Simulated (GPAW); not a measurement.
Runs of GPAW 26.7.0 on LiF (Griceite). It takes space group Fm-3m (No. 225, cubic). Conventional cell: a = 4.028 Å, b = 4.028 Å, c = 4.028 Å, α = 90.00°, β = 90.00°, γ = 90.00°. F (site symmetry m-3m) is surrounded by 6 Li at 2.01 Å. Li (site symmetry m-3m) has 6 F at 2.01 Å as nearest neighbours. 

```tsv
task	level	potentials or basis	cell	k mesh	optimizer	fmax	max steps	target pressure	convergence	gap on the mesh (eV)	pressure (GPa)
relaxation of cell and atoms	PBEsol	PAW data sets generated in the run's folder for this functional, pw	relaxed to 10 GPa	11 × 11 × 11	BFGS	0.02 eV/Å	60	10 GPa	density=1e-05 forces=0.0001	10.16	9.7
single point	TB-mBJ	GPAW PAW data sets for LDA (gpaw-data 1.2.1), pw	as given	12 × 12 × 12	-	-	-	-	-	11.81	-
relaxation of cell and atoms	PBEsol	PAW data sets generated in the run's folder for this functional, pw	relaxed to 20 GPa	11 × 11 × 11	BFGS	0.02 eV/Å	60	20 GPa	density=1e-05 forces=0.0001	(a)	20.0
relaxation of cell and atoms	PBEsol	PAW data sets generated in the run's folder for this functional, pw	relaxed to 30 GPa	11 × 11 × 11	BFGS	0.02 eV/Å	60	30 GPa	density=1e-05 forces=0.0001	(b)	29.9
relaxation of cell and atoms	PBEsol	PAW data sets generated in the run's folder for this functional, pw	relaxed to 2 GPa	11 × 11 × 11	BFGS	0.02 eV/Å	60	2 GPa	density=1e-05 forces=0.0001	9.44	2.3
relaxation of cell and atoms	PBEsol	PAW data sets generated in the run's folder for this functional, pw	relaxed	11 × 11 × 11	BFGS	0.02 eV/Å	60	-	density=1e-05 forces=0.0001	9.20	0.1
relaxation of cell and atoms	PBEsol	PAW data sets generated in the run's folder for this functional, pw	relaxed to 5 GPa	11 × 11 × 11	BFGS	0.02 eV/Å	60	5 GPa	density=1e-05 forces=0.0001	9.71	4.9
```

Alike in all rows: no spin polarisation; cutoff (eV) 800; smearing fermi-dirac 0.05 eV.

Q: Estimate the missing entries.

A: (a) 10.98; (b) 11.65.

Caveats: the real-space grid changes only in steps as the cell moves (some runs); an odd mesh through Γ misses points on the zone boundary, where band edges often lie (some runs); a model potential gives levels but no total energy (some runs); the PAW data sets were made with another functional, which shifts forces and pressure a little (some runs).

Wall time of the runs with 2 atoms in the input: PBEsol cell relaxation (6 runs), 38 to 65 s each on one thread of Intel Xeon Platinum 8259CL (Skylake/Cascade Lake); TB-mBJ single point, 56 s on one thread of Arm Neoverse N1. The times give a sense of scale, and aren't a controlled comparison. The hosts were shared with other jobs.
